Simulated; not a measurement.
**CsI: the effect of screening**

CsI:

```
Cs I
1.0
     0.00000    3.90508    3.90508
     3.90508    0.00000    3.90508
     3.90508    3.90508    0.00000
Cs I
1 1
Direct
  0.00000 0.00000 0.00000
  0.50000 0.50000 0.50000
```

The cell comes from a database or a generator and needn't be the stable form of this composition.

Alike in all runs:

| Property | Result |
| --- | --- |
| Program | unnamed code |
| Task | single point |
| Functional | HSE06 form with a typed share of exact exchange |
| Potentials or basis | built-in PAW |
| Cutoff | 420 eV (not typed: the program's choice for these potentials) |
| k mesh | 3 × 3 × 3 |
| Occupations | fermi-dirac, width 0.05 eV |
| Spin | no spin polarisation |
| Screening (1/Å) | 0.6 |
| Share of exact exchange | 0.25 |

Q: One run gave: gap on the mesh 4.66 eV. Which screening did it use?
A. 0.4
B. 0.15
C. 0.3
D. 0.6
E. 0.2

A: C.

```tsv
screening	gap on the mesh (eV)
0.1	5.20
0.15	5.03
0.2	4.89
0.3	4.66
0.4	4.49
0.6	4.26
```

Caveats: all runs use coarse meshes; odd divisions of the mesh miss points on the zone boundary, where band edges often lie, so the gap on the mesh can be too wide; spin-orbit coupling is left out, which moves the levels of the heavy elements.

Timing: 6 timed runs behind this (inputs of 2 atoms) needed 19 to 22 s of wall time each (median 19 s), on 2 threads of Intel Xeon Platinum 8259CL (Skylake/Cascade Lake). Launch command: `dft run input.yaml --threads 2 --pin off --max-ram 5632MiB --backend cpu --events-out ev --progress --plain --runs-dir out`. The hosts were shared, and the program was a development build.
